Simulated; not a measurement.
A (100) slab of ScAs (Fm-3m (No. 225)), 5 planes, outer planes ScAs (top) and ScAs (bottom), with 10 atoms (Sc5As5) in a surface cell of A = 14.337 Å², as cut from the bulk:

```xyz
10
Lattice="3.7864 0.0000 0.0000 0.0000 3.7864 0.0000 0.0000 0.0000 25.7095" Properties=species:S:1:pos:R:3 pbc="T T T"
Sc    1.8932    1.8932    7.5000
As    0.0000    0.0000    7.5000
Sc    0.0000    0.0000   10.1774
As    1.8932    1.8932   10.1774
Sc    1.8932    1.8932   12.8548
As    0.0000    0.0000   12.8548
Sc    0.0000    0.0000   15.5322
As    1.8932    1.8932   15.5322
Sc    1.8932    1.8932   18.2095
As    0.0000    0.0000   18.2095
```

Method: DFT LDA, scalar-relativistic, plane waves, PAW. Settings: cutoff 420 eV, Γ-centred mesh 9×9×1 on the computed 10-atom cell, Gaussian smearing of 0.10 eV; no spin polarisation. The cell repeats along c with a dipole correction in the vacuum.

Against the same 10 atoms in the bulk, the slab as cut lies 1.712 eV higher and the relaxed slab 1.579 eV higher.

(1) Work out the surface energy before and after relaxation.

(2) What is the ideal work of this cut, per area?

## Answers

(1) The slab has two faces, so γ = (E_slab − N·E_bulk)/(2A), the mean of both. As cut: 1.712/(2 × 14.337) = 0.0597 eV/Å², and 1 eV/Å² = 16.02 J/m², so γ = 0.96 J/m². Relaxed: 1.579/(2 × 14.337) = 0.0551 eV/Å² = 0.88 J/m². Relaxation recovers 8 % of the cost of cutting.

(2) Griffith's ideal work is 2γ: 1.91 J/m² if the new faces stay rigid, 1.76 J/m² if they relax. One thickness was run, 5 planes, so γ can still shift with it.

Wall-clock times, where recorded: LDA single point (2 runs, 2 to 10 atoms), 3.1 to 17 s each on 4 threads of Intel Xeon at 2.7 GHz; LDA cell relaxation (2 atoms), 23 s on 4 threads of Intel Xeon at 2.5 GHz (Skylake/Cascade Lake); LDA relaxation (10 atoms), 71 s on 4 threads of Intel Xeon at 2.7 GHz. This isn't a like-for-like benchmark. The hosts were shared, so the times are rough. The program was a development build.
